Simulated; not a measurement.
**InSb: lattice vibrations and screening**

This session takes InSb and sets out to relax the cell, compute its response and get the zone-centre modes.

Computed with an electronic-structure code (DFT PBE, scalar-relativistic, plane waves, PAW, unless a step's input says otherwise).

2 further runs of the same task are left out: 2 set aside as unsound or not needed.

## (1) Starting point

The structure is cubic, space group F-43m (No. 216). Conventional cell: a = 6.478 Å, b = 6.478 Å, c = 6.478 Å, α = 90.00°, β = 90.00°, γ = 90.00°. In (site symmetry -43m) has 4 Sb at 2.81 Å as nearest neighbours. Sb (site symmetry -43m) has 4 In at 2.81 Å as nearest neighbours.

Coordinates:

```
CELL_PARAMETERS angstrom
0.00000 3.23910 3.23910
3.23910 0.00000 3.23910
3.23910 3.23910 0.00000
ATOMIC_POSITIONS crystal
In 0.00000 0.00000 0.00000
Sb 0.75000 0.75000 0.75000
```

The structure comes from the Crystallography Open Database.

(A quick probe on a coarse mesh, which set the mesh and smearing, is not shown.)

## (3) Relaxing cell and atoms

input.yaml reads:

```yaml
crystal:
  lattice:
    - [0.0, 3.2391, 3.2391]
    - [3.2391, 0.0, 3.2391]
    - [3.2391, 3.2391, 0.0]
  atoms:
    - { symbol: In, position: [0.0, 0.0, 0.0] }
    - { symbol: Sb, position: [0.75, 0.75, 0.75] }
basis:
  ecutwfc: 420
kpoints:
  mp_grid: { grid: [12, 12, 12] }
hamiltonian:
  xc: pbe
scf:
  occupations: { method: gaussian, width: 0.1 }
output:
  forces: true
  stress: true
  eigenvalues: true
relax:
  adjacent_minimum: "off"
  f_tol: 0.005
  max_steps: 80
  cell: { stress_tol: 0.05 }
```

Command:

```bash
dft run input.yaml --threads 1 --pin off --max-ram 3072MiB --backend cpu --events-out ev --progress --plain --runs-dir out
```

Further runs follow: linear response at Γ.

Q: Predict the outcome of this session. Wanted: relaxed cell; volume; formation energy; optical modes at Γ.

The runs gave:

| quantity | value |
| --- | --- |
| relaxed cell (conventional) | a = 6.635 Å, b = 6.635 Å, c = 6.635 Å, α = 90.00°, β = 90.00°, γ = 90.00° |
| space group (0.01 Å) | F-43m (No. 216) |
| volume | 36.51 Å³/atom |
| formation energy (elements from runs with the same settings, not shown) | -0.13 eV/atom |
| optical modes at Γ | 157 cm⁻¹ |

What this shows: Relaxation raised the volume by 7.4 %. No zone-centre mode is imaginary. That tests stability at Γ alone. Measured lines, each beside the nearest calculated frequency (matched by position alone): 190 measured, 157 calculated; 180 measured, 157 calculated cm⁻¹; the first is 190 cm⁻¹ (300 K; “Raman study of lattice vibrations in type II superlattice InAs/InAs1-xSbx”, 2017, arxiv:1704.04770). Two lines fall on one calculated mode, so one of these pairs is wrong. A miss of over 12 % may mean a second-order line, another phase or a wrong row. The runs treat Sb without spin-orbit coupling. InSb is measured to have a gap, so the metal found with PBE is a failure of that level. In a metal such response values depend on mesh and smearing, which were not converged here.

**Sources of the measured values.**

InSb, zinc-blende phase: phonons, dielectric constant, electron masses and a core level

Raman scattering from bulk crystals puts the zone-centre TO mode at 180 cm⁻¹ [1] and, at room temperature in (110) backscattering, at 179.6 cm⁻¹ [2]. The LO mode lies at 190.0 cm⁻¹ in (001) backscattering [2]. A buffer layer beneath an α-Sn film gives 187 cm⁻¹ for LO [3], but this is a weak shoulder on the α-Sn peak, so the bulk line is the better reference. Thermal expansion and anharmonicity leave the room-temperature frequencies a few cm⁻¹ below those of a static harmonic lattice.

THz reflectivity of a nominally undoped bulk crystal, fitted with a Drude–Lorentz model, gives TO at 5.3 THz, LO at 5.7 THz and ε∞ = 15.8 [6]. The fitted phonon damping of 0.6 THz exceeds the LO–TO splitting [6], so the Raman lines are a sharper test of the splitting.

THz-pump, THz-probe absorption in nominally undoped InSb shows a peak at 1.2 THz after intense THz excitation, seen at 80 K [4]; a later paper describes the same feature [5] and should not be counted as independent confirmation. It is tentatively assigned to a two-phonon difference process, LO minus LA at the zone boundary [4, 5], and is not a single-phonon frequency.

Cyclotron resonance gives a band-edge electron mass of 0.013 mₑ in earlier microwave work quoted in [8]. Photoexcited electrons in a 6.5 μm layer on GaAs give about 0.0149 mₑ at 4 K, which the authors find consistent with the earlier result within experimental error [8]. In a doped 30 nm quantum well the mass is 0.025 mₑ at 4.2 K [7].

Magnetotransport in another doped 30 nm well gives 0.022 ± 0.002 mₑ [9]. Confinement and the strongly nonparabolic conduction band raise both well masses above the bulk band-edge value.

X-ray photoemission places the In 3d level (presumably the 3d5/2 component) of an InSb(100) substrate under an oxide film at 444.0 eV [10].

Sources

[1] "Mapping of Electronic Band Gap along the Axis of Single InAs/InSbxAs1-x Heterostructured Nanowire" (2016, arXiv:1607.06570)
[2] "Raman study of lattice vibrations in type II superlattice InAs/InAs1-xSbx" (2017, arXiv:1704.04770)
[3] "Controlling structural phases of Sn through lattice engineering" (2024, arXiv:2407.17609)
[4] "Impact ionization in InSb probed by THz-pump THz-probe spectroscopy" (2008, arXiv:0812.4754)
[5] "THz-pump -- THz-probe spectroscopy of semiconductors at high field strengths" (2009, arXiv:0904.2516)
[6] "2D THz spectroscopic investigation of ballistic conduction-band electron dynamics in InSb" (2019, arXiv:1901.00691)
[7] "Cyclotron-resonance-assisted photon drag effect in InSb/InAlSb quantum wells excited by terahertz radiation" (2013, arXiv:1312.0726)
[8] "Hot electron cooling in InSb probed by ultrafast time-resolved terahertz cyclotron resonance" (2021, arXiv:2109.05241)
[9] "Ballistic superconductivity and tunable π–junctions in InSb quantum wells" (2019, doi:10.1038/s41467-019-11742-4)
[10] "Electrical properties and thermal stability in stack structure of HfO2/Al2O3/InSb by atomic layer deposition" (2017, doi:10.1038/s41598-017-09623-1)

From “Raman study of lattice vibrations in type II superlattice InAs/InAs1-xSbx”, 2017, arxiv:1704.04770, for a bulk crystal of InSb at 300 K: Raman line 190 cm⁻¹.

Wall time of the runs: PBE single point (2 atoms), 2.6 s; PBE cell relaxation (3 runs, 2 atoms), 40 to 53 s each; PBE phonon run, 95 s. They ran on one thread of AMD EPYC 7R43 (Zen 3) or Arm Neoverse V1. The times give a sense of scale, and aren't a controlled comparison. The hosts were shared, and the program was a development build.
